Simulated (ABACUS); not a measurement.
# TiAu (P-6m2) in ABACUS: further runs

Runs on TiAu. Level: r2SCAN. Tasks: equation of state.

Everything below comes from runs of ABACUS 3.10.1. Logs are shortened: lines on timing, memory, paths and dates and some standing lists are left out, and cuts for length are marked.

**1. Starting point**

It takes space group P-6m2 (No. 187, hexagonal). The conventional cell has a = 2.986 Å, b = 2.986 Å, c = 4.554 Å, α = 90.00°, β = 90.00°, γ = 120.00°. Around Au (site symmetry -6m2) lie 6 Ti at 2.86 Å and 6 Au at 2.99 Å. Ti (site symmetry -6m2) is surrounded by 6 Au at 2.86 Å and 6 Ti at 2.99 Å.

Measurements of this composition are mostly on another form, of space group No. 51.

**2. Equation of state, r2SCAN, 16.53 Å³/atom (volume scaled by 0.94)**

File run_abacus.py:

```python
"""ABACUS run from a structure file: ASE reads it, the script writes STRU, KPT and INPUT."""
import re
import subprocess
from ase.io import read
from ase.units import Bohr

atoms = read("TiAu.xyz")
atoms = atoms[(-atoms.numbers).argsort(kind="stable")]  # ABACUS lists atoms element by element
pseudo = {'Au': 'Au_ONCV_PBE-1.2.upf', 'Ti': 'Ti_ONCV_PBE-1.2.upf'}
orbital = {}
magmoms = None
kmesh = [7, 7, 4]
params = {
    'suffix': 'TiAu',
    'calculation': 'scf',
    'basis_type': 'pw',
    'pseudo_dir': './',
    'symmetry': 1,
    'dft_functional': 'MGGA_X_R2SCAN+MGGA_C_R2SCAN',
    'ecutwfc': 84,
    'pseudo_rcut': 7,
    'nspin': 1,
    'nbands': 20,
    'ks_solver': 'dav',
    'smearing_method': 'fd',
    'smearing_sigma': 0.00367493,
    'scf_thr': 1e-08,
    'scf_nmax': 100,
    'mixing_type': 'broyden',
    'mixing_beta': 0.7,
    'cal_force': 1,
    'cal_stress': 1,
    'mixing_tau': 1,
    'kpar': 4,
}

symbols = atoms.get_chemical_symbols()
elements = list(dict.fromkeys(symbols))
lines = ["ATOMIC_SPECIES"] + [f"{e} {atoms.get_masses()[symbols.index(e)]:.4f} {pseudo[e]}" for e in elements]
if orbital:
    lines += ["", "NUMERICAL_ORBITAL"] + [orbital[e] for e in elements]
lines += ["", "LATTICE_CONSTANT", f"{1 / Bohr:.10f}", "", "LATTICE_VECTORS"]
lines += [" ".join(f"{x:.10f}" for x in v) for v in atoms.cell]
lines += ["", "ATOMIC_POSITIONS", "Direct"]
for e in elements:
    lines += ["", e, "0.0", str(symbols.count(e))]
    for i, p in enumerate(atoms.get_scaled_positions(wrap=False)):
        if symbols[i] == e:
            mag = "" if magmoms is None else " mag " + " ".join(str(x) for x in (magmoms[i] if isinstance(magmoms[i], list) else [magmoms[i]]))
            lines.append(" ".join(f"{x:.10f}" for x in p) + " 1 1 1" + mag)
open("STRU", "w").write("\n".join(lines) + "\n")
open("KPT", "w").write("K_POINTS\n0\nGamma\n%d %d %d 0 0 0\n" % tuple(kmesh))
open("INPUT", "w").write("INPUT_PARAMETERS\n" + "".join(f"{k:<20s}{v}\n" for k, v in params.items()))

done = subprocess.run(['mpirun', '-np', '4', 'abacus'])
if done.returncode:
    raise SystemExit(done.returncode)
log = open("OUT.TiAu/running_scf.log").read()
print("final energy (eV):", re.findall(r"FINAL_ETOT_IS (\S+)", log))
```

File TiAu.xyz:

```xyz
2
Lattice="2.9255103325 0.0000000000 0.0000000000 -1.4627551662 2.5335662670 0.0000000000 0.0000000000 0.0000000000 4.4610527716" Properties=species:S:1:pos:R:3 pbc="T T T"
Au    -0.0000000001      1.6890441781      2.2305263858
Ti     0.0000000000      0.0000000000      0.0000000000
```

Potentials or basis: SG15 ONCV 1.2 PBE, plane waves.

Run with:

```console
$ OMP_NUM_THREADS=1 python run_abacus.py > log
```

running log:

```text
ABACUS v3.10.1

               Atomic-orbital Based Ab-initio Computation at UStc

 ------------------------------------------------------------------------------------

 READING GENERAL INFORMATION
                           global_out_dir = OUT.TiAu/
                           global_in_card = INPUT
                               pseudo_dir = ./
                              orbital_dir =
                                    DSIZE = 4
                                    GSIZE = 1

 READING UNITCELL INFORMATION
                                    ntype = 2
                  lattice constant (Bohr) = 1.88973
              lattice constant (Angstrom) = 1

 READING ATOM TYPE 1
                               atom label = Au
                      L=0, number of zeta = 1
                      L=1, number of zeta = 1
                      L=2, number of zeta = 1
             number of atom for this type = 1

 READING ATOM TYPE 2
                               atom label = Ti
                      L=0, number of zeta = 1
                      L=1, number of zeta = 1
                      L=2, number of zeta = 1
             number of atom for this type = 1

                        TOTAL ATOM NUMBER = 2
DIRECT COORDINATES
    atom                   x                   y                   z     mag                  vx                  vy                  vz
taud_Au1            0.3333333333        0.6666666667        0.5000000000  0.0000        0.0000000000        0.0000000000        0.0000000000
taud_Ti1            0.0000000000        0.0000000000        0.0000000000  0.0000        0.0000000000        0.0000000000        0.0000000000

                          Volume (Bohr^3) = 223.135
                             Volume (A^3) = 33.0652

 Lattice vectors: (Cartesian coordinate: in unit of a_0)
             +2.92551                  +0                  +0
             -1.46276            +2.53357                  +0
                   +0                  +0            +4.46105
 Reciprocal vectors: (Cartesian coordinate: in unit of 2 pi/a_0)
            +0.341821            +0.19735                  -0
                   -0           +0.394701                  -0
                   +0                  -0           +0.224162
 The esolver type has been set to : ksdft_pw

                PAO radial cut off (Bohr) = 7

 Read in pseudopotential file is Au_ONCV_PBE-1.2.upf
                     pseudopotential type = NC
          exchange-correlation functional = PBE
                 nonlocal core correction = 0
                        valence electrons = 19
                                     lmax = 3
                           number of zeta = 0
                     number of projectors = 8
                           L of projector = 0
                           L of projector = 0
                           L of projector = 1
                           L of projector = 1
                           L of projector = 2
                           L of projector = 2
                           L of projector = 3
                           L of projector = 3
 XC functional updated to : MGGA_X_R2SCAN+MGGA_C_R2SCAN
          exchange-correlation functional = MGGA_X_R2SCAN+MGGA_C_R2SCAN
                PAO radial cut off (Bohr) = 7

 Read in pseudopotential file is Ti_ONCV_PBE-1.2.upf
                     pseudopotential type = NC
          exchange-correlation functional = PBE
                 nonlocal core correction = 0
                        valence electrons = 12
                                     lmax = 2
                           number of zeta = 0
[... 5 lines left out ...]
                           L of projector = 2
                           L of projector = 2
 XC functional updated to : MGGA_X_R2SCAN+MGGA_C_R2SCAN
          exchange-correlation functional = MGGA_X_R2SCAN+MGGA_C_R2SCAN
     initial pseudo atomic orbital number = 0

 SETUP THE ELECTRONS NUMBER
            electron number of element Au = 19
      total electron number of element Au = 19
            electron number of element Ti = 12
      total electron number of element Ti = 12
            AUTOSET number of electrons:  = 31
                           occupied bands = 16
                                   NBANDS = 20
                                   NLOCAL = 18

%%%%%%%%%%%%%%%%%%%%%%%%%%%%%%%%%%%%%%%%%%%%%%%%%%%%%%%%%%%%%%%%%%%%%%%%%%%%%%%%%%%%%%%%%%%%%%%%%%%%%%%%%%
 Warning: the number of valence electrons in pseudopotential > 11 for Au: [Xe] 4f14 5d10 6s1
 Warning: the number of valence electrons in pseudopotential > 4 for Ti: [Ar] 3d2 4s2
 Pseudopotentials with additional electrons can yield (more) accurate outcomes, but may be less efficient.
 If you're confident that your chosen pseudopotential is appropriate, you can safely ignore this warning.
%%%%%%%%%%%%%%%%%%%%%%%%%%%%%%%%%%%%%%%%%%%%%%%%%%%%%%%%%%%%%%%%%%%%%%%%%%%%%%%%%%%%%%%%%%%%%%%%%%%%%%%%%%

 SETUP THE PLANE WAVE BASIS
 energy cutoff for charge/potential (unit:Ry) = 336
            fft grid for charge/potential = [ 36, 36, 50 ]
                        fft grid division = [ 1, 1, 1 ]
        big fft grid for charge/potential = [ 36, 36, 50 ]
                                     nbxx = 64800
                                     nrxx = 64800

 SETUP PLANE WAVES FOR CHARGE/POTENTIAL
                    number of plane waves = 23143
                         number of sticks = 703

 PARALLEL PW FOR CHARGE/POTENTIAL
     PROC   COLUMNS(POT)             PW
        1            703          23143
 --------------- sum -------------------
[... 44 lines left out ...]
                                       S3 = 2
                                       S4 = 0
                                       S6 = 0
                              POINT GROUP = D_3h
                                       C2 = 3
                                       C3 = 2
                                       C4 = 0
                                       C6 = 0
                                       S1 = 4
                                       S3 = 2
                                       S4 = 0
                                       S6 = 0
               POINT GROUP IN SPACE GROUP = D_3h

 SETUP K-POINTS
                                    nspin = 1
                   Input type of k points = Monkhorst-Pack(Gamma)
                                   nkstot = 196
                       right hand lattice = 1
(for reciprocal lattice: )
                             BRAVAIS TYPE = 4
                     BRAVAIS LATTICE NAME = 04. Hexagonal cell
                                    ibrav = 4
                       right hand lattice = 1
(for k-lattice: )
                             BRAVAIS TYPE = 4
                     BRAVAIS LATTICE NAME = 04. Hexagonal cell
                                    ibrav = 4
                       right hand lattice = 1
                        ROTATION MATRICES = 24
                               nkstot_ibz = 24
K-POINTS REDUCTION ACCORDING TO SYMMETRY
     IBZ    DIRECT_X    DIRECT_Y    DIRECT_Z  WEIGHT  ibz2bz
       1  0.00000000  0.00000000  0.00000000  0.0051       0
       2 -0.14285714  0.14285714  0.00000000  0.0306       1
       3 -0.28571429  0.28571429  0.00000000  0.0306       2
       4 -0.42857143  0.42857143  0.00000000  0.0306       3
       5 -0.14285714  0.28571429  0.00000000  0.0306       8
       6 -0.28571429  0.42857143  0.00000000  0.0612       9
[... 16 lines left out ...]
      23  0.42857143  0.42857143  0.50000000  0.0306     108
      24  0.42857143  0.28571429  0.50000000  0.0306     114

                               nkstot now = 24
[... K-POINTS DIRECT COORDINATES: 24 rows ...]

           k-point number in this process = 6
       minimum distributed K point number = 6
[... stars of the k points ...]

[... K-POINTS CARTESIAN COORDINATES: 6 rows ...]

[... K-POINTS DIRECT COORDINATES: 6 rows ...]

 SETUP PLANE WAVES FOR WAVE FUNCTIONS
     energy cutoff for wavefunc (unit:Ry) = 84
              fft grid for wave functions = [ 36, 36, 50 ]
                    number of plane waves = 3525
                         number of sticks = 199

 PARALLEL PW FOR WAVE FUNCTIONS
     PROC   COLUMNS(POT)             PW
        1            199           3525
 --------------- sum -------------------
        1            199           3525

 SETUP NONLOCAL PSEUDOPOTENTIALS IN PLANE WAVE BASIS
 Au non-local projectors:
 projector 1 L=0
 projector 2 L=0
 projector 3 L=1
 projector 4 L=1
 projector 5 L=2
 projector 6 L=2
 projector 7 L=3
 projector 8 L=3
 Ti non-local projectors:
 projector 1 L=0
 projector 2 L=0
 projector 3 L=1
 projector 4 L=1
 projector 5 L=2
 projector 6 L=2
      TOTAL NUMBER OF NONLOCAL PROJECTORS = 50

 Init Non-Local PseudoPotential table :
 Init Non-Local-Pseudopotential done.

                                     npwx = 2918

 -------------------------------------------
 SELF-CONSISTENT
 -------------------------------------------
                                 init_chg = atomic

 PW ALGORITHM --------------- ION=   1  ELEC=   1--------------------------------
 Notice: Threshold on eigenvalues was too large.
 hsover_error=0.31 > DRHO=0.101369
 Origin diag ethr = 0.01
 New diag ethr = 0.000326997

 Density error is 0.0954160336078
                          Error Threshold = 0.000326997059848
----------------------------------------------------------
     Energy           Rydberg                 eV
----------------------------------------------------------
 E_KohnSham     -390.0873544434      -5307.4107381762
 E_Harris       -392.3755842849      -5338.5437023536
 E_Fermi        1.3597501352         18.5003496945
----------------------------------------------------------
[... 99 lines left out ...]
 Density error is 2.21456832627e-10
                          Error Threshold = 3.57066324475e-11
----------------------------------------------------------
     Energy           Rydberg                 eV
----------------------------------------------------------
 E_KohnSham     -390.1487807237      -5308.2464855954
 E_KS(sigma->0) -390.1476964852      -5308.2317337739
 E_Harris       -390.1487921072      -5308.2466404756
 E_band         -29.9206649701       -407.0915315421
 E_one_elec     -136.6034540726      -1858.5853418689
 E_Hartree      80.5914312055        1096.5026743699
 E_xc           -39.7346068588       -540.6170610691
 E_Ewald        -294.3999825209      -4005.5172533842
 E_entropy(-TS) -0.0021684770        -0.0295036431
 E_descf        0.0000000000         0.0000000000
 E_exx          0.0000000000         0.0000000000
 E_Fermi        1.3341419665         18.1519326855
----------------------------------------------------------

 charge density convergence is achieved
 final etot is -5308.2464856 eV
 EFERMI = 18.151932686 eV

 STATE ENERGY(eV) AND OCCUPATIONS    NSPIN == 1
 1/6 kpoint (Cartesian) = 0.0000 0.0000 0.0000 (2905 pws)
       1       -91.1479      0.0102041
       2       -41.6947      0.0102041
       3       -41.4608      0.0102041
       4       -41.2874      0.0102041
       5       -41.2874      0.0102041
       6       -16.8667      0.0102041
[... 122 lines left out ...]
      19        21.3484    2.10607e-29
      20        24.7082    1.38427e-58

------------------------------------------------------------------------------------------
 TOTAL-FORCE (eV/Angstrom)
------------------------------------------------------------------------------------------
                       Au1         0.0000000000         0.0000000000         0.0000000000
                       Ti1         0.0000000000         0.0000000000         0.0000000000
------------------------------------------------------------------------------------------

----------------------------------------------------------------
 TOTAL-STRESS (KBAR)
----------------------------------------------------------------
        51.0367000630        -0.0000000010         0.0000000000
        -0.0000000010        51.0367000622        -0.0000000000
         0.0000000000        -0.0000000000        45.8578329492
----------------------------------------------------------------
 TOTAL-PRESSURE: 49.310411 KBAR

 --------------------------------------------
 !FINAL_ETOT_IS -5308.2464855954203813 eV
 --------------------------------------------
```

It took 27 s on 4 MPI ranks of Intel Xeon Platinum 8488C (Sapphire Rapids), shared host; peak memory 0.4 GiB.

Results:

- Free energy: -5308.2465 eV
- Pressure: 4.9 GPa
- Band gap on the k mesh: none (metal or under the smearing width)

Caveat: the potentials were made for another functional, which shifts forces and pressure.

**3. Equation of state, r2SCAN, 17.24 Å³/atom (volume scaled by 0.98)**

run_abacus.py is that of step 2.

File TiAu.xyz:

```xyz
2
Lattice="2.9664318609 0.0000000000 0.0000000000 -1.4832159304 2.5690053501 0.0000000000 0.0000000000 0.0000000000 4.5234531999" Properties=species:S:1:pos:R:3 pbc="T T T"
Au    -0.0000000001      1.7126702335      2.2617265999
Ti     0.0000000000      0.0000000000      0.0000000000
```

Potentials or basis: SG15 ONCV 1.2 PBE, plane waves.

Run with:

```console
$ OMP_NUM_THREADS=1 python run_abacus.py > log
```

Run time: 27 s. Hardware: 4 MPI ranks of Intel Xeon Platinum 8488C (Sapphire Rapids), shared host; peak memory 0.4 GiB.

It converged, with:

| Quantity | Value |
| --- | --- |
| Free energy | -5308.2610 eV |
| Pressure | -1.4 GPa |
| Band gap on the k mesh | none (metal or under the smearing width) |

Caveat: the potentials were made for another functional, which shifts forces and pressure.

**4. Equation of state, r2SCAN, 17.94 Å³/atom (volume scaled by 1.02)**

run_abacus.py is that of step 3.

File TiAu.xyz:

```xyz
2
Lattice="3.0062544901 0.0000000000 0.0000000000 -1.5031272450 2.6034927586 0.0000000000 0.0000000000 0.0000000000 4.5841779385" Properties=species:S:1:pos:R:3 pbc="T T T"
Au    -0.0000000001      1.7356618392      2.2920889692
Ti     0.0000000000      0.0000000000      0.0000000000
```

Run with:

```console
$ OMP_NUM_THREADS=1 python run_abacus.py > log
```

It took 30 s on 4 MPI ranks of Intel Xeon Platinum 8488C (Sapphire Rapids), shared host; peak memory 0.4 GiB.

It converged, with:

| Property | Result |
| --- | --- |
| Free energy | -5308.2343 eV |
| Pressure | -6.4 GPa |
| Band gap on the k mesh | none (metal or under the smearing width) |

Caveat: the potentials were made for another functional, which shifts forces and pressure.

**5. Equation of state, r2SCAN, 18.64 Å³/atom (volume scaled by 1.06)**

run_abacus.py is that of step 4.

File TiAu.xyz:

```xyz
2
Lattice="3.0450491494 0.0000000000 0.0000000000 -1.5225245747 2.6370899192 0.0000000000 0.0000000000 0.0000000000 4.6433351463" Properties=species:S:1:pos:R:3 pbc="T T T"
Au    -0.0000000002      1.7580599462      2.3216675732
Ti     0.0000000000      0.0000000000      0.0000000000
```

Run with:

```console
$ OMP_NUM_THREADS=1 python run_abacus.py > log
```

Run time: 31 s. Hardware: 4 MPI ranks of Intel Xeon Platinum 8488C (Sapphire Rapids), shared host; peak memory 0.4 GiB.

It converged, with:

```yaml
Free_energy: -5308.1601 eV
Pressure: -10.4 GPa
Band_gap_on_the_k_mesh: none (metal or under the smearing width)
```

Caveat: the potentials were made for another functional, which shifts forces and pressure.

**6. Equation of state, r2SCAN**

Potentials or basis: SG15 ONCV 1.2 PBE, plane waves.

This step only gathers the single runs of the series.

What came out:

```yaml
Equilibrium_volume: "17.16 Å³/atom (rough: see the caveat)"
Bulk_modulus_at_fixed_shape_and_positions: 113 GPa (rough)
```

Energy against volume, from the lowest point:
```csv
volume (Å³/atom),energy (meV/atom)
16.533,7.25
17.236,0.00
17.940,13.37
18.643,50.46
```

Caveat: the fit is doubtful: noisy points or a state that changes with volume; the cell was scaled at fixed shape and fractional positions, which overstates the stiffness of a crystal with free parameters, most of all of layers and chains; the potentials were made for another functional, which shifts forces and pressure. The run has no spin-orbit coupling, so splittings on Au are missing.
